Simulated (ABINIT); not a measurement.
# BeSe (F-43m) in ABINIT: further runs

One crystal, BeSe, is run at these levels: PBE; tasks: equation of state.

All numbers are computed with ABINIT 10.8.3 (patched build); they aren't measurements. Logs are shortened: lines on timing, memory, paths and dates and some standing lists are left out, and cuts for length are marked. The log counts tension as positive stress, the text compression.

## (1) The crystal as given

Symmetry: F-43m, No. 216, cubic system. The conventional cell has a = 5.070 Å, b = 5.070 Å, c = 5.070 Å, α = 90.00°, β = 90.00°, γ = 90.00°. Se (site symmetry -43m) has 4 Be at 2.20 Å as nearest neighbours. Be (site symmetry -43m) has 4 Se at 2.20 Å as nearest neighbours.

## (2) Equation of state, PBE

Contents of run.abi:

```
# Datasets: one volume each
ndtset 7
getwfk -1
scalecart1 3*0.9795861087
scalecart2 3*0.9864848297
scalecart3 3*0.9932883884
scalecart4 3*1.0000000000
scalecart5 3*1.0066227096
scalecart6 3*1.0131594038
scalecart7 3*1.0196128224

# Pseudopotentials
pp_dirpath "./"
pseudos "Se.upf, Be.upf"

# Structure
acell 6.7747274576 6.7747274576 6.7747274576
rprim
     0.0000000000     0.7071067812     0.7071067812
     0.7071067812     0.0000000000     0.7071067812
     0.7071067812     0.7071067812     0.0000000000
ntypat 2
znucl 34 4
natom 2
typat 1 2
xred
     0.7500000000     0.7500000000     0.7500000000
     0.0000000000     0.0000000000     0.0000000000

# Plane-wave basis
ecut 1442.203471 eV

# k points
kptopt 1
ngkpt 7 7 7
nshiftk 1
shiftk 0.0 0.0 0.0

# Exchange and correlation
ixc 11

# Bands and occupations
nband 18
occopt 3
tsmear 0.05 eV

# SCF cycle
nstep 100
tolvrs 1.0e-10

# Output
iomode 3
prtwf 1
prtden 0
prteig 0
prtebands 0
enunit 2
```

Potentials or basis: PseudoDojo NC SR PBE v0.4 stringent.

Command:

```bash
> abinit run.abi > log 2>&1
```

run.abo:

```text
.Version 10.8.3 of ABINIT
 DATASET    1 : space group F-4 3 m (#216); Bravais cF (face-center cubic)
================================================================================
 Values of the parameters that define the memory need for DATASET  1.
     intxc =       0    ionmov =       0      iscf =       7    lmnmax =       6
     lnmax =       6     mgfft =      45  mpssoang =       3    mqgrid =    3001
     natom =       2  nloc_mem =       1    nspden =       1   nspinor =       1
    nsppol =       1      nsym =      24    n1xccc =    2501    ntypat =       2
    occopt =       3   xclevel =       2
       mpw =        3828          nfft =       91125          nkpt =          20
================================================================================
================================================================================
[... 61 lines left out ...]
 DATASET    7 : space group F-4 3 m (#216); Bravais cF (face-center cubic)
================================================================================
 Values of the parameters that define the memory need for DATASET  7.
     intxc =       0    ionmov =       0      iscf =       7    lmnmax =       6
     lnmax =       6     mgfft =      48  mpssoang =       3    mqgrid =    3001
     natom =       2  nloc_mem =       1    nspden =       1   nspinor =       1
    nsppol =       1      nsym =      24    n1xccc =    2501    ntypat =       2
    occopt =       3   xclevel =       2
       mpw =        4324          nfft =      110592          nkpt =          20
================================================================================
================================================================================

--------------------------------------------------------------------------------
------------- Echo of variables that govern the present computation ------------
--------------------------------------------------------------------------------
 -outvars: echo values of preprocessed input variables --------
            acell      6.7747274576E+00  6.7747274576E+00  6.7747274576E+00 Bohr
              amu      7.89600000E+01  9.01218200E+00
             ecut      5.30000000E+01 Hartree
           enunit           2
           getwfk          -1
              ixc          11
           jdtset        1    2    3    4    5    6    7
         kptrlatt        7    0    0      0    7    0      0    0    7
          kptrlen1     4.64550024E+01
          kptrlen2     4.67821610E+01
          kptrlen3     4.71048068E+01
          kptrlen4     4.74230922E+01
          kptrlen5     4.77371616E+01
          kptrlen6     4.80471518E+01
          kptrlen7     4.83531929E+01
            natom           2
            nband          18
           ndtset           7
            ngfft1         45      45      45
            ngfft2         45      45      45
            ngfft3         48      48      48
            ngfft4         48      48      48
            ngfft5         48      48      48
            ngfft6         48      48      48
            ngfft7         48      48      48
             nkpt          20
            nstep         100
             nsym          24
           ntypat           2
           occopt           3
           prtden           0
        prtebands           0
           prteig           0
            rprim1     0.0000000000E+00  6.9267198023E-01  6.9267198023E-01
                       6.9267198023E-01  0.0000000000E+00  6.9267198023E-01
                       6.9267198023E-01  6.9267198023E-01  0.0000000000E+00
            rprim2     0.0000000000E+00  6.9755011263E-01  6.9755011263E-01
                       6.9755011263E-01  0.0000000000E+00  6.9755011263E-01
                       6.9755011263E-01  6.9755011263E-01  0.0000000000E+00
            rprim3     0.0000000000E+00  7.0236095512E-01  7.0236095512E-01
                       7.0236095512E-01  0.0000000000E+00  7.0236095512E-01
                       7.0236095512E-01  7.0236095512E-01  0.0000000000E+00
            rprim4     0.0000000000E+00  7.0710678120E-01  7.0710678120E-01
                       7.0710678120E-01  0.0000000000E+00  7.0710678120E-01
                       7.0710678120E-01  7.0710678120E-01  0.0000000000E+00
            rprim5     0.0000000000E+00  7.1178974407E-01  7.1178974407E-01
                       7.1178974407E-01  0.0000000000E+00  7.1178974407E-01
                       7.1178974407E-01  7.1178974407E-01  0.0000000000E+00
            rprim6     0.0000000000E+00  7.1641188486E-01  7.1641188486E-01
                       7.1641188486E-01  0.0000000000E+00  7.1641188486E-01
                       7.1641188486E-01  7.1641188486E-01  0.0000000000E+00
            rprim7     0.0000000000E+00  7.2097514092E-01  7.2097514092E-01
                       7.2097514092E-01  0.0000000000E+00  7.2097514092E-01
                       7.2097514092E-01  7.2097514092E-01  0.0000000000E+00
          spgroup         216
           tolvrs      1.00000000E-10
           tsmear      1.83746611E-03 Hartree
            typat      1  2
           xangst1     3.7248761759E+00  3.7248761759E+00  3.7248761759E+00
                       0.0000000000E+00  0.0000000000E+00  0.0000000000E+00
           xangst2     3.7511085625E+00  3.7511085625E+00  3.7511085625E+00
                       0.0000000000E+00  0.0000000000E+00  0.0000000000E+00
           xangst3     3.7769790944E+00  3.7769790944E+00  3.7769790944E+00
                       0.0000000000E+00  0.0000000000E+00  0.0000000000E+00
           xangst4     3.8024999975E+00  3.8024999975E+00  3.8024999975E+00
                       0.0000000000E+00  0.0000000000E+00  0.0000000000E+00
           xangst5     3.8276828508E+00  3.8276828508E+00  3.8276828508E+00
                       0.0000000000E+00  0.0000000000E+00  0.0000000000E+00
           xangst6     3.8525386304E+00  3.8525386304E+00  3.8525386304E+00
                       0.0000000000E+00  0.0000000000E+00  0.0000000000E+00
           xangst7     3.8770777546E+00  3.8770777546E+00  3.8770777546E+00
                       0.0000000000E+00  0.0000000000E+00  0.0000000000E+00
            xcart1     7.0389958254E+00  7.0389958254E+00  7.0389958254E+00
                       0.0000000000E+00  0.0000000000E+00  0.0000000000E+00
            xcart2     7.0885678516E+00  7.0885678516E+00  7.0885678516E+00
                       0.0000000000E+00  0.0000000000E+00  0.0000000000E+00
            xcart3     7.1374560717E+00  7.1374560717E+00  7.1374560717E+00
                       0.0000000000E+00  0.0000000000E+00  0.0000000000E+00
            xcart4     7.1856835891E+00  7.1856835891E+00  7.1856835891E+00
                       0.0000000000E+00  0.0000000000E+00  0.0000000000E+00
            xcart5     7.2332722848E+00  7.2332722848E+00  7.2332722848E+00
                       0.0000000000E+00  0.0000000000E+00  0.0000000000E+00
            xcart6     7.2802429010E+00  7.2802429010E+00  7.2802429010E+00
                       0.0000000000E+00  0.0000000000E+00  0.0000000000E+00
            xcart7     7.3266151251E+00  7.3266151251E+00  7.3266151251E+00
                       0.0000000000E+00  0.0000000000E+00  0.0000000000E+00
             xred      7.5000000000E-01  7.5000000000E-01  7.5000000000E-01
                       0.0000000000E+00  0.0000000000E+00  0.0000000000E+00
            znucl       34.00000    4.00000

================================================================================

 chkinp: Checking input parameters for consistency, jdtset=   1.

 chkinp: Checking input parameters for consistency, jdtset=   2.
[... 33 lines left out ...]
 getcut: wavevector=  0.0000  0.0000  0.0000  ngfft=  45  45  45
         ecut(hartree)=     53.000   => boxcut(ratio)=   2.02309

--- Pseudopotential description ------------------------------------------------
- pspini: atom type   1  psp file is ./Se.upf
12 -101130 2 -1 1214                          pspcod,pspxc,lmax,lloc,mmax
     nproj     2     2     2

- pspini: atom type   2  psp file is ./Be.upf
12 -101130 1 -1 1358                          pspcod,pspxc,lmax,lloc,mmax
     nproj     2     2     0

   7.92623724E+02                                ecore*ucvol(ha*bohr**3)
--------------------------------------------------------------------------------

================================================================================

--- !BeginCycle
iteration_state: {dtset: 1, }
solver: {iscf: 7, nstep: 100, nline: 4, wfoptalg: 0, }
tolerances: {tolvrs: 1.00E-10, }
...
[... 1100 lines left out ...]
-Cartesian components of stress tensor (GPa)         [Pressure=  4.0973E-01 GPa]
- sigma(1 1)= -4.09728049E-01  sigma(3 2)=  0.00000000E+00
- sigma(2 2)= -4.09728049E-01  sigma(3 1)=  0.00000000E+00
- sigma(3 3)= -4.09728049E-01  sigma(2 1)=  0.00000000E+00

== END DATASET(S) ==============================================================
================================================================================

 -outvars: echo values of variables after computation  --------
            acell      6.7747274576E+00  6.7747274576E+00  6.7747274576E+00 Bohr
           etotal1    -3.5245234666E+02
           etotal2    -3.5245398420E+02
           etotal3    -3.5245527355E+02
           etotal4    -3.5245624898E+02
           etotal5    -3.5245693616E+02
           etotal6    -3.5245736071E+02
           etotal7    -3.5245754729E+02
            fcart1     8.9656073087E-31  8.9656073087E-31 -2.6896821926E-30
                      -8.9656073087E-31 -8.9656073087E-31  2.6896821926E-30
            fcart2     1.8670770598E-24  1.8670770598E-24 -5.6012311794E-24
                      -1.8670770598E-24 -1.8670770598E-24  5.6012311794E-24
            fcart3    -0.0000000000E+00 -0.0000000000E+00 -0.0000000000E+00
                      -0.0000000000E+00 -0.0000000000E+00 -0.0000000000E+00
            fcart4    -0.0000000000E+00 -0.0000000000E+00 -0.0000000000E+00
                      -0.0000000000E+00 -0.0000000000E+00 -0.0000000000E+00
            fcart5    -1.1435773188E-25 -1.1435773188E-25  3.4307319564E-25
                       1.1435773188E-25  1.1435773188E-25 -3.4307319564E-25
[... 38 lines left out ...]
                       0.0000000000E+00  0.0000000000E+00  0.0000000000E+00
           xangst1     3.7248761759E+00  3.7248761759E+00  3.7248761759E+00
                       0.0000000000E+00  0.0000000000E+00  0.0000000000E+00
           xangst2     3.7511085625E+00  3.7511085625E+00  3.7511085625E+00
                       0.0000000000E+00  0.0000000000E+00  0.0000000000E+00
           xangst3     3.7769790944E+00  3.7769790944E+00  3.7769790944E+00
                       0.0000000000E+00  0.0000000000E+00  0.0000000000E+00
           xangst4     3.8024999975E+00  3.8024999975E+00  3.8024999975E+00
                       0.0000000000E+00  0.0000000000E+00  0.0000000000E+00
           xangst5     3.8276828508E+00  3.8276828508E+00  3.8276828508E+00
                       0.0000000000E+00  0.0000000000E+00  0.0000000000E+00
           xangst6     3.8525386304E+00  3.8525386304E+00  3.8525386304E+00
                       0.0000000000E+00  0.0000000000E+00  0.0000000000E+00
           xangst7     3.8770777546E+00  3.8770777546E+00  3.8770777546E+00
                       0.0000000000E+00  0.0000000000E+00  0.0000000000E+00
             xred      7.5000000000E-01  7.5000000000E-01  7.5000000000E-01
                       0.0000000000E+00  0.0000000000E+00  0.0000000000E+00
 Calculation completed.
```

Run time: 5.1 min. Hardware: 1 thread of Arm Neoverse V1, shared host; peak memory 0.14 GiB.

What came out:

- Equilibrium volume: 17.38 Å³/atom (rough: see the caveat)
- Bulk modulus: 75 GPa (rough)

Energy against volume, from the lowest point:
```csv
volume (Å³/atom),energy (meV/atom)
15.313,70.76
15.639,48.48
15.965,30.94
16.290,17.66
16.616,8.31
16.942,2.54
17.268,0.00
```

Caveat: pressures at fixed basis lie under the slope of the energies; the minimum lies near or beyond the end of the volumes run.

## (3) Equation of state, PBE

run.abi: that of step 2 with these lines changed.

```diff
@@ -30,3 +30,3 @@
 # Plane-wave basis
-ecut 1442.203471 eV
+ecut 1197.300995 eV
 
@@ -42,3 +42,3 @@
 # Bands and occupations
-nband 18
+nband 14
 occopt 3
```

Potentials or basis: PseudoDojo NC SR PBE v0.5 standard.

Command:

```bash
> abinit run.abi > log 2>&1
```

It took 3.1 min on 1 thread of Arm Neoverse V1, shared host; peak memory 0.12 GiB.

It converged, with:

| Item | Value |
| --- | --- |
| Equilibrium volume | 17.38 Å³/atom (rough: see the caveat) |
| Bulk modulus | 75 GPa (rough) |

Energy against volume, from the lowest point:
```csv
volume (Å³/atom),energy (meV/atom)
15.313,70.92
15.639,48.60
15.965,31.00
16.290,17.71
16.616,8.34
16.942,2.54
17.268,0.00
```

Caveat: pressures at fixed basis lie under the slope of the energies; the minimum lies near or beyond the end of the volumes run.

## (4) Equation of state, PBE

run.abi: that of step 3 with these lines changed.

```diff
@@ -30,3 +30,3 @@
 # Plane-wave basis
-ecut 1197.300995 eV
+ecut 1442.203471 eV
 
@@ -42,3 +42,3 @@
 # Bands and occupations
-nband 14
+nband 18
 occopt 3
```

Potentials or basis: PseudoDojo NC SR PBE v0.5 stringent.

Command:

```bash
> abinit run.abi > log 2>&1
```

run.abo:

```text
.Version 10.8.3 of ABINIT
 DATASET    1 : space group F-4 3 m (#216); Bravais cF (face-center cubic)
================================================================================
 Values of the parameters that define the memory need for DATASET  1.
     intxc =       0    ionmov =       0      iscf =       7    lmnmax =       6
     lnmax =       6     mgfft =      45  mpssoang =       3    mqgrid =    3001
     natom =       2  nloc_mem =       1    nspden =       1   nspinor =       1
    nsppol =       1      nsym =      24    n1xccc =    2501    ntypat =       2
    occopt =       3   xclevel =       2
       mpw =        3828          nfft =       91125          nkpt =          20
================================================================================
================================================================================
[... 61 lines left out ...]
 DATASET    7 : space group F-4 3 m (#216); Bravais cF (face-center cubic)
================================================================================
 Values of the parameters that define the memory need for DATASET  7.
     intxc =       0    ionmov =       0      iscf =       7    lmnmax =       6
     lnmax =       6     mgfft =      48  mpssoang =       3    mqgrid =    3001
     natom =       2  nloc_mem =       1    nspden =       1   nspinor =       1
    nsppol =       1      nsym =      24    n1xccc =    2501    ntypat =       2
    occopt =       3   xclevel =       2
       mpw =        4324          nfft =      110592          nkpt =          20
================================================================================
================================================================================

--------------------------------------------------------------------------------
------------- Echo of variables that govern the present computation ------------
--------------------------------------------------------------------------------
 -outvars: echo values of preprocessed input variables --------
            acell      6.7747274576E+00  6.7747274576E+00  6.7747274576E+00 Bohr
              amu      7.89600000E+01  9.01218200E+00
             ecut      5.30000000E+01 Hartree
           enunit           2
           getwfk          -1
              ixc          11
           jdtset        1    2    3    4    5    6    7
         kptrlatt        7    0    0      0    7    0      0    0    7
          kptrlen1     4.64550024E+01
          kptrlen2     4.67821610E+01
[... 131 lines left out ...]
--------------------------------------------------------------------------------

================================================================================

--- !BeginCycle
iteration_state: {dtset: 1, }
solver: {iscf: 7, nstep: 100, nline: 4, wfoptalg: 0, }
tolerances: {tolvrs: 1.00E-10, }
...
[... 1100 lines left out ...]
-Cartesian components of stress tensor (GPa)         [Pressure=  4.0973E-01 GPa]
- sigma(1 1)= -4.09728049E-01  sigma(3 2)=  0.00000000E+00
- sigma(2 2)= -4.09728049E-01  sigma(3 1)=  0.00000000E+00
- sigma(3 3)= -4.09728049E-01  sigma(2 1)=  0.00000000E+00

== END DATASET(S) ==============================================================
================================================================================

 -outvars: echo values of variables after computation  --------
            acell      6.7747274576E+00  6.7747274576E+00  6.7747274576E+00 Bohr
           etotal1    -3.5245234666E+02
           etotal2    -3.5245398420E+02
           etotal3    -3.5245527355E+02
           etotal4    -3.5245624898E+02
           etotal5    -3.5245693616E+02
           etotal6    -3.5245736071E+02
           etotal7    -3.5245754729E+02
            fcart1     8.9656073087E-31  8.9656073087E-31 -2.6896821926E-30
                      -8.9656073087E-31 -8.9656073087E-31  2.6896821926E-30
            fcart2     1.8670770598E-24  1.8670770598E-24 -5.6012311794E-24
                      -1.8670770598E-24 -1.8670770598E-24  5.6012311794E-24
            fcart3    -0.0000000000E+00 -0.0000000000E+00 -0.0000000000E+00
                      -0.0000000000E+00 -0.0000000000E+00 -0.0000000000E+00
            fcart4    -0.0000000000E+00 -0.0000000000E+00 -0.0000000000E+00
                      -0.0000000000E+00 -0.0000000000E+00 -0.0000000000E+00
            fcart5    -1.1435773188E-25 -1.1435773188E-25  3.4307319564E-25
                       1.1435773188E-25  1.1435773188E-25 -3.4307319564E-25
[... 38 lines left out ...]
                       0.0000000000E+00  0.0000000000E+00  0.0000000000E+00
           xangst1     3.7248761759E+00  3.7248761759E+00  3.7248761759E+00
                       0.0000000000E+00  0.0000000000E+00  0.0000000000E+00
           xangst2     3.7511085625E+00  3.7511085625E+00  3.7511085625E+00
                       0.0000000000E+00  0.0000000000E+00  0.0000000000E+00
           xangst3     3.7769790944E+00  3.7769790944E+00  3.7769790944E+00
                       0.0000000000E+00  0.0000000000E+00  0.0000000000E+00
           xangst4     3.8024999975E+00  3.8024999975E+00  3.8024999975E+00
                       0.0000000000E+00  0.0000000000E+00  0.0000000000E+00
           xangst5     3.8276828508E+00  3.8276828508E+00  3.8276828508E+00
                       0.0000000000E+00  0.0000000000E+00  0.0000000000E+00
           xangst6     3.8525386304E+00  3.8525386304E+00  3.8525386304E+00
                       0.0000000000E+00  0.0000000000E+00  0.0000000000E+00
           xangst7     3.8770777546E+00  3.8770777546E+00  3.8770777546E+00
                       0.0000000000E+00  0.0000000000E+00  0.0000000000E+00
             xred      7.5000000000E-01  7.5000000000E-01  7.5000000000E-01
                       0.0000000000E+00  0.0000000000E+00  0.0000000000E+00
 Calculation completed.
```

Wall time 5.1 min (1 thread of Arm Neoverse V1, shared host); peak memory 0.14 GiB.

Results:

```
Equilibrium volume : 17.38 Å³/atom (rough: see the caveat)
Bulk modulus       : 75 GPa (rough)
```

Energy against volume, from the lowest point:
```tsv
volume (Å³/atom)	energy (meV/atom)
15.313	70.76
15.639	48.48
15.965	30.94
16.290	17.66
16.616	8.31
16.942	2.54
17.268	0.00
```

Caveat: pressures at fixed basis lie under the slope of the energies; the minimum lies near or beyond the end of the volumes run.

(Part 1 of 2 ends here.)
